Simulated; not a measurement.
# A point defect in AlGaP₂

Theory: DFT PBE, scalar-relativistic, plane waves, PAW. Run with 420 eV cutoff, 2×2×2 k-mesh, shifted by half a step, Gaussian smearing of 0.01 eV, collinear spin in charge 0 alone.

Host crystal, relaxed:

```
Al Ga P
1.0
     3.89608    0.00000    0.00000
     0.00000    3.89608    0.00000
     0.00000    0.00000    5.50200
Al Ga P
1 1 2
Direct
  0.50000 0.50000 0.50000
  0.00000 0.00000 0.00000
  0.00000 0.50000 0.25116
  0.50000 0.00000 0.74884
```

Supercell of 32 atoms, rows in host cell vectors: -2 0 -1; 2 0 -1; 0 -2 1. Atoms relax at the host's cell, keeping the symmetry that the supercell leaves at the site. The cell is small, so energies carry finite-size errors of tenths of an eV. The host's Kohn–Sham gap is 1.63 eV. Atoms are taken from and returned to the elements' standard states. Charged cells are corrected for image charges with the computed static dielectric tensor (mean 11.6) and aligned with the host's potential at far atoms (alignment terms reach 0.13 eV; the program doubts the alignment in some charges, where it is up to 0.13 eV). No band-filling term is added, and the Fermi level counts from the host's valence band top.

The defect is a foreign atom on a P site at (0.000, 0.500, 0.251) of the host cell.

| charge | E_f at the valence band top (eV) | over the neutral state (eV) | moment (μB) | largest move (Å) | atoms near the site |
| --- | --- | --- | --- | --- | --- |
| +1 | 2.72 | 0.26 | 0.00 | 0.11 | 2 Ga at 2.43 Å, 2 Al at 2.50 Å |
| 0 | 2.47 | 0.00 | 0.50 | 0.06 | 2 Ga at 2.40 Å, 2 Al at 2.45 Å |
| -1 | 2.61 | 0.14 | 0.00 | 0.03 | 2 Ga at 2.37 Å, 2 Al at 2.39 Å |

Among the charges computed the stable one is 0 at the valence band top, changing to -1 at 0.14 eV. In charge +1 the extra carrier would gain by moving to a band edge of the host, so it isn't bound in the gap. In charge +1, 0 the cell has partly filled bands: a level of the defect may be part filled, the carrier may sit in the host's bands, or levels may cross between the k points, so transitions that involve it are doubtful. Fractional moments come from partly filled bands of the small cell.

Q: Which element is it? Judge by the nearest distance in charge 0 and covalent radii.
A. Si
B. K
C. Ta
D. Pd
E. Rh

A: A. The nearest neighbour is Ga at 2.40 Å, and the summed covalent radii with Ga are 3.25 Å for K, 2.61 Å for Pd, 2.64 Å for Rh, 2.33 Å for Si, 2.92 Å for Ta, so Si fits best. Bonds can miss such sums by a tenth of an ångström or more.

Time and hardware: 8 of the runs behind this took 1.4 to 86 s of wall time each (median 17 s), on 1 to 4 threads of Arm Neoverse V2 (where recorded). Among them: PBE single point, 7.1 s on 4 threads; PBE relaxation (3 runs), 40 to 86 s each on 4 threads. Launch command of the longest: `dft run input.yaml --threads 4 --pin off --max-ram 6144MiB --backend cpu --events-out ev --progress --plain --runs-dir out`. This isn't a like-for-like benchmark. Some machines were shared, so the times are rough. The program was a development build.
